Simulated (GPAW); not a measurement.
# TiS (P-6m2) in GPAW: notebook

The runs below take TiS through single point, with PBE+D3(BJ)+U, LDA, PBEsol.

All numbers are computed with GPAW 26.7.0; they aren't measurements. Logs are shortened: lines on timing, memory, paths and dates and some standing lists are left out, and cuts for length are marked. The log counts tension as positive stress, the text compression.

### Step 1. The crystal as given

The structure is hexagonal, space group P-6m2 (No. 187). Conventional cell: a = 3.267 Å, b = 3.267 Å, c = 3.217 Å, α = 90.00°, β = 90.00°, γ = 120.00°. Ti (site symmetry -6m2) has 6 S at 2.48 Å as nearest neighbours. S (site symmetry -6m2) has 6 Ti at 2.48 Å as nearest neighbours.

The cell comes from a database or a generator and needn't be the stable form of this composition.

### Step 2. Single point, PBE+D3(BJ)+U (atoms moved at random, drawn with an rms of 0.1 Å)

run.py reads:

```python
from ase import Atoms
from ase.calculators.mixing import SumCalculator
from ase.dft.bandgap import bandgap
from ase.io import write
from ase.units import GPa
from dftd3.ase import DFTD3
from gpaw import GPAW, PW

atoms = Atoms(['Ti', 'S'],
              cell=[[3.2671707815, 0.0, 0.0],
                    [-1.6335853908, 2.8294528953, 0.0],
                    [0.0, 0.0, 3.21706211]],
              scaled_positions=[[0.695955, 0.371772, -0.010632],
                                [-0.000215, -0.011756, 0.504647]],
              pbc=True)

calc = GPAW(mode=PW(600),
            xc='PBE',
            kpts={'size': (9, 9, 8), 'gamma': True},
            occupations={'name': 'fermi-dirac', 'width': 0.05},
            setups={'Ti': ':d,3.0'},
            nbands=19,
            convergence={'density': 1e-05, 'energy': 1e-05},
            maxiter=150,
            txt='gpaw.txt')
atoms.calc = SumCalculator([calc, DFTD3(method='pbe', damping='d3bj')])
energy = atoms.get_potential_energy()
forces = atoms.get_forces()
stress = atoms.get_stress()
calc.write('gs.gpw')
write('result.traj', atoms)
print(f'Energy: {energy:.6f} eV')
print('Forces (eV/A):')
print(forces.round(4))
print('Stress (GPa):', (stress / GPa).round(3))
print('Fermi level:', round(calc.get_fermi_level(), 4), 'eV')
print(f'Gap: {bandgap(calc)[0]:.4f} eV, direct: {bandgap(calc, direct=True)[0]:.4f} eV')
```

Potentials or basis: GPAW PAW data sets (gpaw-data 1.2.1), pw.

Command:

```sh
$ OMP_NUM_THREADS=1 python run.py
```

gpaw.txt:

```text
__  _  _
 | _ |_)|_||  |
 |__||  | ||/\| - 26.7.0

Input parameters:
  mode=PW(ecut=600.0),
  convergence={'density': 1e-05, 'energy': 1e-05},
  kpts=MonkhorstPack(size=(9, 9, 8), gamma=True),
  maxiter=150,
  nbands=19,
  occupations=Occupations(name='fermi-dirac', width=0.05),
  setups={'Ti': ':d,3.0'},
  xc=XC(name='PBE')

Diagonalizing LCAO Hamiltonian
Converting LCAO to pw mode

       S

            Ti

Atoms  # Å, Bohr magnetons
|   | symbol |        x |         y |         z |    initial magnetic moments |
|---|--------|----------|-----------|-----------|-----------------------------|
| 0 |     Ti | 1.666483 |  1.051911 | -0.034204 | ( 0.0000,  0.0000,  0.0000) |
| 1 |      S | 0.018502 | -0.033263 |  1.623481 | ( 0.0000,  0.0000,  0.0000) |

Unit cell  # Å
| periodic |         x |        y |        z |  lengths |     angles |
|----------|-----------|----------|----------|----------|------------|
|      yes |  3.267171 | 0.000000 | 0.000000 | 3.267171 |  90.000000 |
|      yes | -1.633585 | 2.829453 | 0.000000 | 3.267171 |  90.000000 |
|      yes |  0.000000 | 0.000000 | 3.217062 | 3.217062 | 120.000000 |

Number of symmetries: 1
Symmetry operations  # r_c * U_cc + t_c -> r_c
|   | kind |            matrix            |
|---|------|------------------------------|
| 0 |  E   |  1, 0, 0,  0, 1, 0,  0, 0, 1 |

BZ-sampling:
  Number of BZ points: 648
  Number of IBZ points: 325

  Monkhorst-Pack size: [9, 9, 8]
  Monkhorst-Pack shift: [0.0, 0.0, 0.0625]

K-points  # in reciprocal-cell coordinates
|     |                                coordinates |     weight |
|-----|--------------------------------------------|------------|
|   0 | (  0.00000000,   0.00000000,   0.00000000) | 0.00154321 |
|   1 | (  0.00000000,   0.00000000,   0.12500000) | 0.00308642 |
|   2 | (  0.00000000,   0.00000000,   0.25000000) | 0.00308642 |
|   3 | (  0.00000000,   0.00000000,   0.37500000) | 0.00308642 |
|   4 | (  0.00000000,   0.00000000,   0.50000000) | 0.00154321 |
|   5 | (  0.00000000,   0.11111111,  -0.37500000) | 0.00308642 |
|   6 | (  0.00000000,   0.11111111,  -0.25000000) | 0.00308642 |
|   7 | (  0.00000000,   0.11111111,  -0.12500000) | 0.00308642 |
|   8 | (  0.00000000,   0.11111111,   0.00000000) | 0.00308642 |
|   9 | (  0.00000000,   0.11111111,   0.12500000) | 0.00308642 |
| ... |                                            |            |
| 324 | (  0.44444444,   0.44444444,   0.50000000) | 0.00308642 |

Plane wave coefficients: 1021
Cutoff: 600.0 eV

Spin-components: 1 (collinear spins)
Bands:           19
Projectors:      11
Spin-degeneracy: 2
Datatype:        complex128

Parallelization:
  kpt:    1
  domain: 1
  band:   1

Density:
  Valence electrons: 18.0
  Components: 1
  Grid points: [20 20 20]
  Charge: 0.0  # |e|

Potential:
  Grid points: [20 20 20]

species:
  Ti:
    name:    Titanium
    Z:       22.0
    valence: 12
    core:    10
    charge:  0.0  # [|e|]
    Hubbard: {U: 3.0,  # eV
              l: 2,
              scale: True}
    compensation charges:
      type: gauss
      rc: 0.38  # [Å]
      lmax: 2
    cutoffs:
      filter: 2.23  # [Å]
      core: 1.02  # [Å]
    projectors
    | kind |    occ | energy [eV] | rcut [Å] |
    |------|--------|-------------|----------|
    |   3s |  2.000 |     -62.623 |    1.270 |
    |   4s |  2.000 |      -4.466 |    1.270 |
    |   3p |  6.000 |     -38.862 |    1.058 |
    |   4p |  0.000 |      -1.466 |    1.058 |
    |   3d |  2.000 |      -4.258 |    1.058 |
    |    d |        |      22.953 |    1.058 |

    Using partial waves for Ti as LCAO basis

  S:
    name:    Sulfur
    Z:       16.0
    valence: 6
    core:    10
    charge:  0.0  # [|e|]
    compensation charges:
      type: gauss
      rc: 0.24  # [Å]
      lmax: 2
    cutoffs:
      filter: 1.77  # [Å]
      core: 1.66  # [Å]
    projectors
    | kind |    occ | energy [eV] | rcut [Å] |
    |------|--------|-------------|----------|
    |   3s |  2.000 |     -17.254 |    0.974 |
    |   3p |  4.000 |      -7.008 |    0.979 |
    |    s |        |       9.957 |    0.974 |
    |    p |        |      20.203 |    0.979 |
    |    d |        |       0.000 |    0.900 |

    Using partial waves for S as LCAO basis

Reference energy: -34081.634179  # eV

eigensolver:
  PPCG
  Converge bands: occupied
  niter=2

density mixing:
  MSR1-Mixer
  Pratt-step length: 0.05
  Maximum mixing coefficient: 0.75
  Old densities: 10
  SVD Regularization: 0.005
  Good broyden scale: 1.0
  Trust region scale: 1.0
  Backstep threshold: 4.0
  History deletion threshold: 6.0
  Fourier metric: weight=20.0, sigma=0.015

occupation numbers:
  Fermi-Dirac:
    width: 0.0500  # eV

poisson solver:
  ecut: 4800.0  # eV

xc functional:
  name: PBE with 2 nearest neighbor stencil

convergence criteria:
- Maximum integral of absolute [dens]ity change: 1e-05 electrons / valence electron
- Maximum [total energy] change in last 3 cyles: 1e-05 eV / valence electron
- Maximum integral of absolute [eigenst]ate change: 4e-08 eV^2 / valence electron
maximum number of iterations: 150

SCF iterations
|iter     | |      energy | eigst |  dens |
|---------|-|-------------|-------|-------|
|iter:   1| |  -11.500349 | +0.42 |       |
|iter:   2| |  -11.395920 | -2.11 | -1.19 |
|iter:   3| |  -11.138197 | -1.60 | -1.24 |
|iter:   4| |  -11.146379 | -3.21 | -1.71 |
|iter:   5| |  -11.155095 | -3.33 | -1.98 |
|iter:   6| |  -11.156022 | -4.22 | -2.64 |
|iter:   7| |  -11.156167 | -5.67 | -3.21 |
|iter:   8| |  -11.156211 | -6.13 | -3.62 |
|iter:   9| |  -11.156215c| -7.57c| -4.14 |
|iter:  10| |  -11.156216c| -7.53c| -4.55 |
|iter:  11| |  -11.156216c| -7.69c| -4.89 |
|iter:  12| |  -11.156216c| -8.30c| -5.36c|

Converged in 12 steps
Energy contributions relative to reference atoms: (reference = -34081.634179)

Energy contributions:
  Kinetic:          13.235097
  Coulomb:         -12.956978
  Zero:              0.120303
  External:          0.000000
  Xc:              -11.553666
  Entropy:          -0.001945
  Spinorbit:         0.000000
  ----------------------------
  Free energy:     -11.157189
  Extrapolated:    -11.156216

dipole moment: (7.899855, 7.648452, 9.810127)  # |e|*Ang

Fermi level: 10.648
Eigenvalues  # (at kpt = [0.000, 0.000, 0.000])
| band index |      eig [eV] | occ [0-2] |
|------------|---------------|-----------|
|          0 |       -47.612 |     2.000 |
|          1 |       -23.905 |     2.000 |
|          2 |       -23.734 |     2.000 |
|          3 |       -23.733 |     2.000 |
|          4 |        -5.352 |     2.000 |
|          5 |         7.283 |     2.000 |
[... 9 lines left out ...]
|         15 |        18.406 |     0.000 |
|         16 |        19.395 |     0.000 |
|        ... |               |           |
|         18 |        24.707 |     0.000 |

No gap
No difference between direct/indirect transitions

Forces  # eV/Ang
|        x |        y |        z |
|----------|----------|----------|
| -0.11855 | -1.56441 |  0.43985 |  # Ti   0
|  0.11858 |  1.56447 | -0.43980 |  # S    1

Stress tensor  # eV/Ang^3
|         x |         y |         z |
|-----------|-----------|-----------|
| -0.000226 |  0.002697 |  0.000582 |
|  0.002697 | -0.054542 |  0.010457 |
|  0.000582 |  0.010457 | -0.041836 |

# Writing to gs.gpw (mode='')
```

Run time: 2.9 min. Hardware: 1 thread of Arm Neoverse N1, shared host; peak memory 0.3 GiB.

What came out:

```
Free energy                : -12.2519 eV
Pressure                   : -0.9 GPa
Largest force              : 1.627 eV/Å
Band gap on the k mesh     : none (metal or under the smearing width)
Dispersion energy per atom : -0.547 eV
```

Forces in eV/Å, atoms in the order of the input:
```
Ti  -0.118 -1.562  0.439
S    0.118  1.562 -0.439
```

Caveat: U without spin polarisation on a metal has little footing; pairwise dispersion overbinds metals, which lowers pressure and volume; forces of over 1 eV/Å show positions far from the minimum, so gaps and moduli don't describe the material at rest.

### Step 3. Single point, LDA

run.py reads:

```python
from ase.dft.bandgap import bandgap
from ase.io import read, write
from ase.units import GPa
from gpaw import GPAW, PW

atoms = read('POSCAR')

calc = GPAW(mode=PW(600),
            xc='LDA',
            kpts={'size': (9, 9, 8), 'gamma': True},
            occupations={'name': 'methfessel-paxton', 'order': 0, 'width': 0.1},
            nbands=19,
            convergence={'density': 1e-05, 'energy': 1e-05},
            maxiter=150,
            txt='gpaw.txt')
atoms.calc = calc
energy = atoms.get_potential_energy()
forces = atoms.get_forces()
stress = atoms.get_stress()
calc.write('gs.gpw')
write('result.traj', atoms)
print(f'Energy: {energy:.6f} eV')
print('Forces (eV/A):')
print(forces.round(4))
print('Stress (GPa):', (stress / GPa).round(3))
print('Fermi level:', round(calc.get_fermi_level(), 4), 'eV')
print(f'Gap: {bandgap(calc)[0]:.4f} eV, direct: {bandgap(calc, direct=True)[0]:.4f} eV')
```

POSCAR reads:

```
TiS
1.0
    3.2671707815      0.0000000000      0.0000000000
   -1.6335853908      2.8294528953      0.0000000000
    0.0000000000      0.0000000000      3.2170621100
Ti S
1 1
Direct
    0.6666666667      0.3333333333      0.0000000000
    0.0000000000      0.0000000000      0.5000000000
```

Potentials or basis: the program's PAW data sets (release 1.2.1) made for this functional, pw.

Command:

```sh
$ OMP_NUM_THREADS=1 python run.py
```

Wall time 28 s (1 thread of Arm Neoverse N1, shared host); peak memory 0.16 GiB.

Results (log left out):

- Free energy: -15.4854 eV
- Pressure: -9.1 GPa
- Band gap on the k mesh: none (metal or under the smearing width)

Stress tensor (GPa, compression positive):
```
 -8.52   0.00   0.00
  0.00  -8.52   0.00
  0.00   0.00 -10.23
```

Levels at points of the mesh, in eV from the Fermi level:
| k point | band 7 | band 8 | band 9 | band 10 | band 11 | band 12 |
| --- | --- | --- | --- | --- | --- | --- |
| (0.00, 0.00, 0.00) | -3.10 | -2.67 | -2.12 | 1.28 | 1.28 | 2.64 |
| (0.00, 0.00, 0.50) | -2.57 | -2.57 | -0.06 | -0.06 | 1.71 | 1.86 |

### Step 4. Single point, PBEsol

Changes to run.py since step 3:

```diff
@@ -3,10 +3,12 @@
 from ase.units import GPa
-from gpaw import GPAW, PW
+from gpaw import GPAW, PW, setup_paths
 
-atoms = read('POSCAR')
+setup_paths.insert(0, '.')
+
+atoms = read('TiS.xyz')
 
 calc = GPAW(mode=PW(600),
-            xc='LDA',
+            xc='PBEsol',
             kpts={'size': (9, 9, 8), 'gamma': True},
-            occupations={'name': 'methfessel-paxton', 'order': 0, 'width': 0.1},
+            occupations={'name': 'methfessel-paxton', 'order': 0, 'width': 0.02},
             nbands=19,
```

TiS.xyz reads:

```xyz
2
Lattice="3.2671707815 0.0000000000 0.0000000000 -1.6335853908 2.8294528953 0.0000000000 0.0000000000 0.0000000000 3.2170621100" Properties=species:S:1:pos:R:3 pbc="T T T"
Ti     1.6335853909      0.9431509650      0.0000000000
S      0.0000000000      0.0000000000      1.6085310550
```

Potentials or basis: PAW data sets generated in the run's folder for this functional, pw.

Command:

```sh
$ gpaw-setup -f PBEsol S Ti
$ OMP_NUM_THREADS=1 python run.py
```

Wall time 31 s (1 thread of Arm Neoverse N1, shared host); peak memory 0.16 GiB.

It converged, with:

| Property | Result |
| --- | --- |
| Free energy | -14.7810 eV |
| Pressure | -5.4 GPa |
| Band gap on the k mesh | none (metal or under the smearing width) |

Stress tensor (GPa, compression positive):
```
-5.17  0.00  0.00
 0.00 -5.17  0.00
 0.00  0.00 -5.84
```

Levels at points of the mesh, in eV from the Fermi level:
| k point | band 7 | band 8 | band 9 | band 10 | band 11 | band 12 |
| --- | --- | --- | --- | --- | --- | --- |
| (0.00, 0.00, 0.00) | -3.17 | -2.75 | -2.18 | 1.27 | 1.27 | 2.60 |
| (0.00, 0.00, 0.50) | -2.63 | -2.63 | -0.09 | -0.09 | 1.68 | 1.82 |

### Step 5. Single point, PBEsol

Changes to run.py since step 4:

```diff
@@ -12,3 +12,3 @@
             kpts={'size': (9, 9, 8), 'gamma': True},
-            occupations={'name': 'methfessel-paxton', 'order': 0, 'width': 0.02},
+            occupations={'name': 'methfessel-paxton', 'order': 0, 'width': 0.1},
             nbands=19,
```

TiS.xyz is that of step 4.

Potentials or basis: PAW data sets generated in the run's folder for this functional, pw.

Command:

```sh
$ gpaw-setup -f PBEsol S Ti
$ OMP_NUM_THREADS=1 python run.py
```

gpaw.txt:

```text
__  _  _
 | _ |_)|_||  |
 |__||  | ||/\| - 26.7.0

Input parameters:
  mode=PW(ecut=600.0),
  convergence={'density': 1e-05, 'energy': 1e-05},
  kpts=MonkhorstPack(size=(9, 9, 8), gamma=True),
  maxiter=150,
  nbands=19,
  occupations=Occupations(name='methfessel-paxton', order=0, width=0.1),
  xc=XC(name='PBEsol')

Diagonalizing LCAO Hamiltonian
Converting LCAO to pw mode

       S

            Ti

Atoms  # Å, Bohr magnetons
|   | symbol |        x |        y |        z |    initial magnetic moments |
|---|--------|----------|----------|----------|-----------------------------|
| 0 |     Ti | 1.633585 | 0.943151 | 0.000000 | ( 0.0000,  0.0000,  0.0000) |
| 1 |      S | 0.000000 | 0.000000 | 1.608531 | ( 0.0000,  0.0000,  0.0000) |

Unit cell  # Å
| periodic |         x |        y |        z |  lengths |     angles |
|----------|-----------|----------|----------|----------|------------|
|      yes |  3.267171 | 0.000000 | 0.000000 | 3.267171 |  90.000000 |
|      yes | -1.633585 | 2.829453 | 0.000000 | 3.267171 |  90.000000 |
|      yes |  0.000000 | 0.000000 | 3.217062 | 3.217062 | 120.000000 |

Number of symmetries: 12
Symmetry operations  # r_c * U_cc + t_c -> r_c
|    | kind |            matrix            |
|----|------|------------------------------|
|  0 |  σ   |  1, 1, 0,  0,-1, 0,  0, 0, 1 |
|  1 |  C2  |  1, 1, 0,  0,-1, 0,  0, 0,-1 |
|  2 |  E   |  1, 0, 0,  0, 1, 0,  0, 0, 1 |
|  3 |  σ   |  1, 0, 0,  0, 1, 0,  0, 0,-1 |
|  4 |  C3  |  0, 1, 0, -1,-1, 0,  0, 0, 1 |
|  5 |  S3  |  0, 1, 0, -1,-1, 0,  0, 0,-1 |
[... 130 lines left out ...]
xc functional:
  name: PBEsol with 2 nearest neighbor stencil

convergence criteria:
- Maximum integral of absolute [dens]ity change: 1e-05 electrons / valence electron
- Maximum [total energy] change in last 3 cyles: 1e-05 eV / valence electron
- Maximum integral of absolute [eigenst]ate change: 4e-08 eV^2 / valence electron
maximum number of iterations: 150

SCF iterations
|iter     | |      energy | eigst |  dens |
|---------|-|-------------|-------|-------|
|iter:   1| |  -14.894774 | +0.33 |       |
|iter:   2| |  -14.865623 | -2.13 | -1.33 |
|iter:   3| |  -14.775937 | -2.12 | -1.37 |
|iter:   4| |  -14.779677 | -3.23 | -1.80 |
|iter:   5| |  -14.780714 | -3.63 | -2.10 |
|iter:   6| |  -14.780803 | -4.59 | -2.78 |
|iter:   7| |  -14.780805c| -6.30 | -3.57 |
|iter:   8| |  -14.780806c| -7.30 | -4.16 |
|iter:   9| |  -14.780806c| -7.84c| -4.91 |
|iter:  10| |  -14.780806c| -8.73c| -5.77c|

Converged in 10 steps
Energy contributions relative to reference atoms: (reference = -34037.946978)

Energy contributions:
  Kinetic:          10.889077
  Coulomb:         -10.602971
  Zero:              0.057934
  External:          0.000000
  Xc:              -15.124168
  Entropy:          -0.001354
  Spinorbit:         0.000000
  ----------------------------
  Free energy:     -14.781483
  Extrapolated:    -14.780806

dipole moment: (-2.992929, -10.332232, -10.250282)  # |e|*Ang

Fermi level: 10.166
Eigenvalues  # (at kpt = [0.000, 0.000, 0.000])
| band index |      eig [eV] | occ [0-2] |
|------------|---------------|-----------|
|          0 |       -46.825 |     2.000 |
|          1 |       -23.261 |     2.000 |
|          2 |       -23.083 |     2.000 |
|          3 |       -23.083 |     2.000 |
|          4 |        -5.559 |     2.000 |
|          5 |         7.032 |     2.000 |
[... 9 lines left out ...]
|         15 |        18.486 |     0.000 |
|         16 |        18.486 |     0.000 |
|        ... |               |           |
|         18 |        23.914 |     0.000 |

No gap
No difference between direct/indirect transitions

Forces  # eV/Ang
|       x |        y |       z |
|---------|----------|---------|
| 0.00000 | -0.00000 | 0.00000 |  # Ti   0
| 0.00000 | -0.00000 | 0.00000 |  # S    1

Stress tensor  # eV/Ang^3
|        x |        y |        z |
|----------|----------|----------|
| 0.032138 | 0.000000 | 0.000000 |
| 0.000000 | 0.032138 | 0.000000 |
| 0.000000 | 0.000000 | 0.036673 |

# Writing to gs.gpw (mode='')
```

Run time: 32 s. Hardware: 1 thread of Arm Neoverse N1, shared host; peak memory 0.16 GiB.

Results:

```
Free energy            : -14.7815 eV
Pressure               : -5.4 GPa
Band gap on the k mesh : none (metal or under the smearing width)
```

Stress tensor (GPa, compression positive):
```
-5.15  0.00  0.00
 0.00 -5.15  0.00
 0.00  0.00 -5.88
```

Levels at points of the mesh, in eV from the Fermi level:
```tsv
k point	band 7	band 8	band 9	band 10	band 11	band 12
(0.00, 0.00, 0.00)	-3.13	-2.72	-2.15	1.30	1.30	2.64
(0.00, 0.00, 0.50)	-2.59	-2.59	-0.06	-0.06	1.72	1.86
```

### Step 6. Overview

| level | potentials or basis | U | cell | smearing | gap on the mesh (eV) | pressure (GPa) |
| --- | --- | --- | --- | --- | --- | --- |
| PBE+D3(BJ)+U | GPAW PAW data sets (gpaw-data 1.2.1), pw | Ti d U = 3 eV | atoms moved at random, drawn with an rms of 0.1 Å | fermi-dirac 0.05 eV | none | -0.9 |
| LDA | the program's PAW data sets (release 1.2.1) made for this functional, pw | - | as given | gaussian 0.1 eV | none | -9.1 |
| PBEsol | PAW data sets generated in the run's folder for this functional, pw | - | as given | gaussian 0.02 eV | none | -5.4 |
| PBEsol | PAW data sets generated in the run's folder for this functional, pw | - | as given | gaussian 0.1 eV | none | -5.4 |

Alike in all rows: task single point; no spin polarisation; k mesh 9 × 9 × 8; cutoff (eV) 600.

Caveats: U without spin polarisation on a metal has little footing (some runs); pairwise dispersion overbinds metals, which lowers pressure and volume (some runs); forces of over 1 eV/Å show positions far from the minimum, so gaps and moduli don't describe the material at rest (some runs).

Total energies depend on the potentials used, so only differences within one code and one set of settings carry meaning.
